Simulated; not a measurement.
## K3SO4F: zone-centre modes

Theory: DFT PBE, scalar-relativistic, plane waves, PAW. The runs took a 420 eV cutoff, a Γ-centred 4×4×4 mesh and Gaussian smearing (0.05 eV). No spin polarisation.

Reference structure (relaxed at this level; it needn't be the usual structure):

```
K S O F
1.0
     5.47857    0.00000    0.00000
     0.00000    5.47857    0.00000
     0.00000    0.00000    5.47857
K S O F
3 1 4 1
Direct
  0.50000 0.00000 0.00000
  0.00000 0.00000 0.50000
  0.00000 0.50000 0.00000
  0.50000 0.50000 0.50000
  0.34186 0.34186 0.65814
  0.34186 0.65814 0.34186
  0.65814 0.34186 0.34186
  0.65814 0.65814 0.65814
  0.00000 0.00000 0.00000
```

Harmonic modes by finite displacements of 0.02 Å, without the LO–TO term.

Question: At this geometry, is the structure stable against these modes?

Answer: Yes: no mode is imaginary beyond 10 cm⁻¹, and only the three translations lie near zero.

Question: List the wavenumbers in cm⁻¹.

Answer: 0, 0, 0, 59, 59, 59, 119, 119, 119, 137, 137, 137, 150, 150, 150, 162, 162, 162, 432, 432, 580, 580, 580, 930, 1052, 1052, 1052.

Cost: 1 run of about 1.6 core-minutes, on Arm Neoverse V1 (shared hosts).